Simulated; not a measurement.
# SrCd: the change of energy less free atoms and pressure with volume scale

All results are calculated. Periodic Kohn-Sham DFT of a crystal at fixed atoms, scaled to volume_scale times the given cell; pressure positive in compression, energy less spherical unpolarised free atoms, largest_vzz the field gradient of largest size among the nuclei.

The cell before it is scaled or strained (space group Pm-3m, No. 221):
```
cell vectors (Å)
   4.0030     0.0000     0.0000
   0.0000     4.0030     0.0000
   0.0000     0.0000     4.0030
atoms (fractions of the cell vectors)
Sr  0.50000  0.50000  0.50000
Cd  0.00000  0.00000  0.00000
```

Settings of every row: method all-electron LAPW; functional PBE; relativity scalar; k mesh 10x10x10; filling fermi-dirac; smearing width 0.08 eV; basis error target 0.5 meV/atom; nucleus gaussian.

Atom start moment: 0 on all atoms.

```
row  volume scale  V (Å³/atom)  energy less free atoms (eV/atom)  pressure (GPa)
  1        0.9405       30.164                           -1.4875           3.507
  2          0.97        31.11                           -1.5048           2.396
  3             1       32.072                           -1.5162           1.424
  4          1.03       33.034                                 ?               ?
  5          1.06       33.996                           -1.5235          -0.131
```

Question: what energy less free atoms and pressure should row 4 give?

Worked fit of energy less free atoms. Take u = (V_r/V)^(2/3) − 1 with V_r = 31.591 Å³ an atom, which is twice the finite (Eulerian) strain; such expansions in the strain, on which the Birch-Murnaghan equation of state is built, carry the rest volume and the bulk modulus. The shown rows have u = 0.0313, 0.01028, -0.01002, -0.04774. Least squares give energy less free atoms = −1.51123 + 0.5597 × u + 6.338 × u² eV/atom; a straight line predicts inner rows, each left out in turn, worse (root mean square 0.0062 against 5.7e-06 eV/atom). All shown rows lie on it to the printed digit. Its lowest point lies at u = -0.0442, or V = 33.81 Å³ an atom, and the curvature there gives the bulk modulus at fixed shape and fractions, B = (4/9)(1 + u)² E″(u)/V = 24.4 GPa. The withheld row has u = -0.02934, so the fit gives −1.51123 + 0.5597 × (-0.02934) + 6.338 × (-0.02934)² = -1.5222 eV/atom.

The calculation gave -1.5222 eV/atom. The fit meets it to the printed digit.

Worked fit of pressure. Take u = (V_r/V)^(2/3) − 1 with V_r = 31.591 Å³ an atom, which is twice the finite (Eulerian) strain; such expansions in the strain, on which the Birch-Murnaghan equation of state is built, carry the rest volume and the bulk modulus. The shown rows have u = 0.0313, 0.01028, -0.01002, -0.04774. Least squares give pressure = 1.8919 + 47.939 × u + 116.67 × u² GPa; a straight line predicts inner rows, each left out in turn, worse (root mean square 0.11 against 0.002 GPa). The rows lie off it by 0.000, -0.001, 0.001, 0.000. The pressure vanishes at u = -0.0442, or V = 33.81 Å³ an atom, and there the bulk modulus at fixed shape and fractions is B = −V dP/dV = (2/3)(1 + u) dP/du = 24 GPa. The withheld row has u = -0.02934, so the fit gives 1.8919 + 47.939 × (-0.02934) + 116.67 × (-0.02934)² = 0.586 GPa.

The calculation gave 0.588 GPa. The fit lies 0.002 GPa (0.055 % of the column's range) below it; its largest miss of a shown row is 0.001 GPa.

Cost: 5 timed runs behind this (inputs of 2 atoms) took 13 to 27 s of wall time each (median 14 s), on one thread (processor not recorded). Launch command: `dft run input.yaml --threads 1 --pin off --max-ram 2048MiB --backend cpu --events-out ev --progress --plain --runs-dir out`. The program was a development build.
